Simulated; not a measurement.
A plane-wave DFT run (scalar-relativistic PAW potentials unless the input names others): input and command.

```yaml
crystal:
  lattice:
    - [3.5420091934, 0.0, 0.0]
    - [-1.7710045967, 3.0674699419, 0.0]
    - [0.0, 0.0, 13.759093037]
  atoms:
    - { symbol: Al, position: [-0.0090427914, -0.0066197828, 0.0041536456] }
    - { symbol: Al, position: [0.0090427914, 0.0066197828, 0.5041536456] }
    - { symbol: Ag, position: [0.412056666, 0.7242961459, 0.2716614285] }
    - { symbol: Ag, position: [0.2546100007, 0.6090371874, 0.7716614285] }
    - { symbol: S, position: [0.3272825131, 0.6622371588, 0.0946476746] }
    - { symbol: S, position: [0.3393841536, 0.6710961745, 0.5946476746] }
    - { symbol: S, position: [0.6590750481, 0.3277758828, 0.4020372512] }
    - { symbol: S, position: [0.6742582853, 0.3388907839, 0.9020372512] }
basis:
  ecutwfc: 420
kpoints:
  mp_grid: { grid: [9, 9, 2] }
hamiltonian:
  xc: pbe
  hubbard: { sites: [{ species: Ag, l: d, u_eff: 8.0 }], double_counting: fll }
  dispersion: d4
scf:
  occupations: { method: gaussian, width: 0.05 }
output:
  forces: true
  eigenvalues: true
  stress: true
```

```bash
dft run input.yaml --threads 2 --pin off --max-ram 5120MiB --backend cpu --events-out ev --progress --plain --runs-dir out
```

Abridged log:
```
Basis set: ecut = 420 eV, 2907 PW (Γ), exchange–correlation on 48×48×192 points (8 copies of the dense FFT grid, shifted against one another)
Bands: 42, of which v1, the nominal top of the filled ones, is band 34 counted from 1 (33 counted from 0)
Symmetry: 1 space group operations
k-points: 82 of 162 (time reversal used)
SCF iter   1: F=—  HF=-19872.770850 eV  |F-HF|=—  |Δ(HF+E_count)|=         —  Δρ=3.54e-2  dr2=1.82e0  ethr=2.67e-3  ⟨swp⟩=1.1  Hψ=18429  notcnv=0
SCF iter   2: F=—  HF=-19872.379697 eV  |F-HF|=—  |Δ(HF+E_count)|=   3.91e-1  Δρ=1.71e-2  dr2=3.98e-1  ethr=2.67e-3  ⟨swp⟩=2.1  Hψ=5860  notcnv=0
SCF iter   3: F=—  HF=-19872.321555 eV  |F-HF|=—  |Δ(HF+E_count)|=   5.81e-2  Δρ=5.50e-3  dr2=3.79e-2  ethr=5.86e-4  ⟨swp⟩=2.8  Hψ=6185  notcnv=0  defer=275
SCF iter   4: F=—  HF=-19872.320281 eV  |F-HF|=—  |Δ(HF+E_count)|=   1.27e-3  Δρ=1.15e-3  dr2=1.85e-3  ethr=5.57e-5  ⟨swp⟩=2.1  Hψ=5163  notcnv=0  defer=275
SCF iter   5: F=—  HF=-19872.321248 eV  |F-HF|=—  |Δ(HF+E_count)|=   9.66e-4  Δρ=2.99e-4  dr2=1.70e-4  ethr=2.72e-6  ⟨swp⟩=2.0  Hψ=4940  notcnv=0  defer=275
SCF iter   6: F=—  HF=-19872.321423 eV  |F-HF|=—  |Δ(HF+E_count)|=   1.75e-4  Δρ=6.87e-5  dr2=9.99e-6  ethr=2.50e-7  ⟨swp⟩=2.0  Hψ=5134  notcnv=0  defer=275
SCF iter   7: F=—  HF=-19872.321438 eV  |F-HF|=—  |Δ(HF+E_count)|=   1.51e-5  Δρ=1.78e-5  dr2=6.86e-7  ethr=1.47e-8  ⟨swp⟩=2.0  Hψ=5299  notcnv=0  defer=275
SCF iter   8: F=-19872.321438 eV  HF=-19872.321438 eV  |F-HF|=9.32e-9  |Δ(HF+E_count)|=   4.55e-7  Δρ=4.23e-6  dr2=3.31e-8  ethr=1.47e-10  ⟨swp⟩=10.4  Hψ=15947  notcnv=0
SCF 1 converged in 8 iterations: F = -19872.321438 eV  dr2 = 3.31e-8
SCF converged after 8 iterations
Free energy (F): -19872.321438 eV
Harris-Foulkes:  -19872.321438 eV  (|F-HF|=9.32e-9)
Internal energy: -19872.321438 eV  (E = F + TS)
E sigma→0 (E₀):  -19872.321438 eV
Fermi energy:    8.699522 eV
  E_disp       = -3.081671  (pairwise vdW)
--- Forces (eV/Å), atoms counted from 1 ---
  atom   1  Al     0.00155875     0.01317045    -0.04067736
  atom   2  Al    -0.02440258    -0.01282565    -0.03747707
  atom   3  Ag    -0.03733159    -0.09598415    -0.02740232
  atom   4  Ag     0.15804080     0.09827671    -0.08331334
  atom   5  S     -0.00567849    -0.01429563    -0.29549628
  atom   6  S      0.02168732     0.01316654    -0.29237200
  atom   7  S      0.05118381     0.10683416     0.36183361
  atom   8  S     -0.16506179    -0.10834313     0.41486335
--- Stress (GPa, compression-positive) ---
       -1.922121       0.130550      -0.289052
        0.130550      -1.932643      -0.000080
       -0.289052      -0.000077      -0.588792
  P = ⅓ Tr σ = -1.4812 GPa (-14.812 kbar)
Occupation matrices written to <dir>
```

Apart from outputs and empty bands, the input differs from a reference run on usual settings in hamiltonian.hubbard: not typed → {"sites": [{"species": "Ag", "l": "d", "u_eff": 8.0}], "double_counting": "fll"}; hamiltonian.dispersion: not typed → "d4". The reference, at the same geometry (not necessarily relaxed), gave pressure 0.20 GPa, largest force 0.222 eV/Å, gap on the mesh 1.71 eV. This run converged in 8 SCF iterations (reference: 7) with an energy at zero smearing 299 meV/atom below the reference's (the Hamiltonian itself differs), pressure -1.48 GPa, largest force 0.459 eV/Å, gap on the mesh 1.89 eV.

Time: 29 s on 2 threads of Arm Neoverse V2, on a shared host, peak memory 0.85 GiB.